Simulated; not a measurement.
Runs of the program on TiNi. The structure is monoclinic, space group P2_1/m (No. 11). The conventional cell has a = 2.884 Å, b = 4.106 Å, c = 4.667 Å, α = 90.00°, β = 97.94°, γ = 90.00°. Ni (site symmetry m) has 7 Ti at 2.51 to 2.62 Å and 4 Ni at 2.61 to 2.88 Å as nearest neighbours. Ti (site symmetry m) has 7 Ni at 2.51 to 2.62 Å and 2 Ti at 2.88 Å as nearest neighbours.

| task | potentials or basis | cutoff (eV) | basis error allowed | pressure (GPa) | moment (μB) | largest force (eV/Å) |
| --- | --- | --- | --- | --- | --- | --- |
| single point | all-electron LAPW, scalar-relativistic | 296 | 0.001 eV/atom | -5.9 | 0.00 | 0.14 |
| band structure | all-electron PAW datasets made for the crystal | 300 | - | -5.9 | 0.00 | 0.14 |
| band structure | all-electron LAPW, non-relativistic | 274 | 0.002 eV/atom | -3.6 | 0.00 | (a) |
| band structure | all-electron LAPW, scalar-relativistic | 274 | 0.002 eV/atom | -5.9 | 0.00 | 0.14 |

Alike in all rows: level PBEsol; spin collinear, ferromagnetic start; cell as given; k mesh 9 × 7 × 6; smearing fermi-dirac 0.05 eV.

Fill in the values left out.

(a) 0.09.

Not every run made on this cell is shown here.

Wall-clock times with 4 atoms in the input: PBEsol band structure (3 runs), 42 to 53 s each; PBEsol single point, 54 s. They ran on 4 threads of Arm Neoverse V2. The times give a sense of scale, and aren't a controlled comparison. The hosts were shared, and the program was a development build.
